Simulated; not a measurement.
## LiAu: enthalpy against pressure

LiAu, Pm-3m, a = 3.123 Å. The structure is a Materials Project entry; whether it is the stable form wasn't checked. The program: PBE, PAW, 420 eV, Γ-centred 14×14×14 mesh on 2 atoms, Gaussian smearing 0.10 eV; no spin polarisation. Cell and atoms are relaxed at each pressure, and no other structure is tried, so the rows at high pressure may lie past a change of phase. y is the enthalpy over the state at zero pressure; there V0 = 15.229 Å³/atom. The pressures are the targets, met within 0.08 GPa.

| P (GPa) | y (eV/atom) |
| --- | --- |
| -3.0 | -0.2938 |
| 0.0 | 0.0000 |
| 3.0 | 0.2779 |
| 8.0 | ? |
| 15.0 | 1.2948 |
| 30.0 | 2.4387 |
| 60.0 | 4.4951 |

**Question.** Fit y = c1 P + c2 P² + c3 P³ to the other rows, say what c1 and c2 mean, and predict the missing value.

**Answer.** Least squares on the rows shown. y = 0.093705 P − 0.00051951 P² + 3.4408×10⁻⁶ P³. Since dH/dP = V, c1 is V0: 0.093705 eV/GPa × 160.2 = 15.012 Å³ against 15.229; c2 = −V0/(2B0) gives B0 = 90 GPa, where a Birch–Murnaghan fit to the volumes of the same runs (not shown) gives 56 GPa: a cubic over this range folds the higher terms into c2. Above P = −c2/(3 c3) = 50 GPa the cubic's slope, the volume, would rise with pressure, so the form fails there. At P = 8.0 the fit asked for gives 0.7182 eV/atom. The run gave 0.7169 eV/atom, so the fit is 0.0013 eV/atom too high, within the rms miss on the fitted rows (0.0045 eV/atom).

The mesh isn't the same in all rows (14×14×14, 16×16×16). Spin–orbit coupling is left out, which can shift energies with elements as heavy as these.

Timing: 7 of the runs behind this (inputs of 2 atoms) took 6.2 to 9.1 s of wall time each (median 7.9 s), on 1 to 2 threads of Arm Neoverse V1 (where recorded). Among them: PBE cell relaxation, 6.6 s on 2 threads. Some hosts were shared with other jobs. The program was a development build.
